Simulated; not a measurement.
**Sr4Ti3O10: the band gap up the ladder of functionals**

The task here is to estimate one member of a computed series from the others.

Code: an electronic-structure code. PAW datasets, plane waves. Spin-unpolarised throughout; all numbers are computed.

**The system as given**

The cell was relaxed beforehand with r2SCAN.

The symmetry is I4/mmm (No. 139, tetragonal); a = 3.905 Å, c = 28.145 Å in the conventional setting, 12.62 Å³ an atom. Sr has 12 O at 2.74–2.78 Å; Sr has 9 O at 2.49–2.77 Å; Ti has 6 O at 1.95 Å; Ti has 6 O at 1.95–1.99 Å; O has 2 Ti at 1.95 Å and 4 Sr at 2.65–2.78 Å.

As a file:

```
Sr Ti O
1.0
    -1.95231    1.95231   14.07270
     1.95231   -1.95231   14.07270
     1.95231    1.95231  -14.07270
Sr Ti O
4 3 10
Direct
  0.56849 0.56849 0.00000
  0.43151 0.43151 0.00000
  0.29761 0.29761 0.00000
  0.70239 0.70239 0.00000
  0.00000 0.00000 0.00000
  0.85988 0.85988 0.00000
  0.14012 0.14012 0.00000
  0.63891 0.13891 0.50000
  0.79072 0.79072 0.00000
  0.20928 0.20928 0.00000
  0.00000 0.50000 0.50000
  0.50000 0.00000 0.50000
  0.06945 0.06945 0.00000
  0.93055 0.93055 0.00000
  0.13891 0.63891 0.50000
  0.86109 0.36109 0.50000
  0.36109 0.86109 0.50000
```

Set-up of the first run:

File input.yaml:

```yaml
crystal:
  lattice:
    - [-1.9523116196, 1.9523116196, 14.0727010722]
    - [1.9523116196, -1.9523116196, 14.0727010722]
    - [1.9523116196, 1.9523116196, -14.0727010722]
  atoms:
    - { symbol: Sr, position: [0.5684902817, 0.5684902817, 0.0] }
    - { symbol: Sr, position: [0.4315097183, 0.4315097183, 0.0] }
    - { symbol: Sr, position: [0.2976099456, 0.2976099456, 0.0] }
    - { symbol: Sr, position: [0.7023900544, 0.7023900544, 0.0] }
    - { symbol: Ti, position: [0.0, 0.0, 0.0] }
    - { symbol: Ti, position: [0.859880303, 0.859880303, 0.0] }
    - { symbol: Ti, position: [0.140119697, 0.140119697, 0.0] }
    - { symbol: O, position: [0.6389108669, 0.1389108669, 0.5] }
    - { symbol: O, position: [0.7907193672, 0.7907193672, 0.0] }
    - { symbol: O, position: [0.2092806328, 0.2092806328, 0.0] }
    - { symbol: O, position: [0.0, 0.5, 0.5] }
    - { symbol: O, position: [0.5, 0.0, 0.5] }
    - { symbol: O, position: [0.0694467798, 0.0694467798, 0.0] }
    - { symbol: O, position: [0.9305532202, 0.9305532202, 0.0] }
    - { symbol: O, position: [0.1389108669, 0.6389108669, 0.5] }
    - { symbol: O, position: [0.8610891331, 0.3610891331, 0.5] }
    - { symbol: O, position: [0.3610891331, 0.8610891331, 0.5] }
kpoints:
  mp_grid: { grid: [10, 10, 10] }
  band_path:
    path:
      - [[0.0, 0.0, 0.0], [1.356463221729e-17, -1.356463221729e-17, 0.5], [0.25, 0.25, 0.25], [2.52036850159e-17, 0.5, -2.52036850159e-17], [0.0, 0.0, 0.0], [0.5, 0.5, -0.5], [0.2548115318128, 0.7451884681872, -0.2548115318128]]
      - [[-0.2548115318128, 0.2548115318128, 0.2548115318128], [0.0, 0.0, 0.0]]
      - [[1.356463221729e-17, -1.356463221729e-17, 0.5], [-0.00962306362552, 0.00962306362552, 0.5]]
      - [[0.5, 0.5, -0.00962306362552], [0.5, 0.5, -0.5]]
    npoints: 10
hamiltonian:
  xc: pbe
scf:
  occupations: { method: fermi_dirac, width: 0.02 }
  n_extra_bands: 8
output:
  forces: true
  stress: true
  eigenvalues: true
  write_density: true
  write_potential: true
  elf: true
  volumetric_format: npy
```

Steps of the session up to this table: PBE band path; r2SCAN at the same geometry; Single point with HSE06; PBE+SOC; Single point with PBE0.

One of the session's tables, all rows but one given; the rest of the session is left out.

| level | gap (eV) |
| --- | --- |
| PBE | 1.89 |
| r2SCAN | 2.26 |
| HSE06 | ? |
| PBE+SOC | 1.89 |
| PBE0 | 4.11 |

Estimate the missing values for HSE06.

**Answer.** gap (eV): 3.36. In the column «gap (eV)» it lies between r2SCAN (2.26) and PBE0 (4.11).

Meshes: PBE 10×10×10, r2SCAN 10×10×10, HSE06 6×6×6, PBE+SOC 10×10×10, PBE0 6×6×6

In words: The gap runs from 1.89 eV (PBE+SOC) to 4.11 eV (PBE0). PBE reaches 56 % of the HSE06 value, and r2SCAN 67 %. PBE0 lies 0.75 eV above HSE06, which differs from it by screening the long-range exchange.

Caveats from the session: Warnings in the runs' records: stress scf threshold loose, stress exchange threshold loose.

Run times: 5 timed runs behind this (inputs of 17 atoms) took 8.6 s to 4.4 min of wall time each (median 27 s), on one NVIDIA H100 GPU, with 4 threads of AMD EPYC 7R13 (Zen 3). For example: PBE band structure, 8.6 s; r2SCAN single point, 9 s; PBE0 single point, 4.3 min; HSE06 single point, 4.4 min. The times give a sense of scale, and aren't a controlled comparison. The hosts were shared, so the times are rough. The program was a development build.
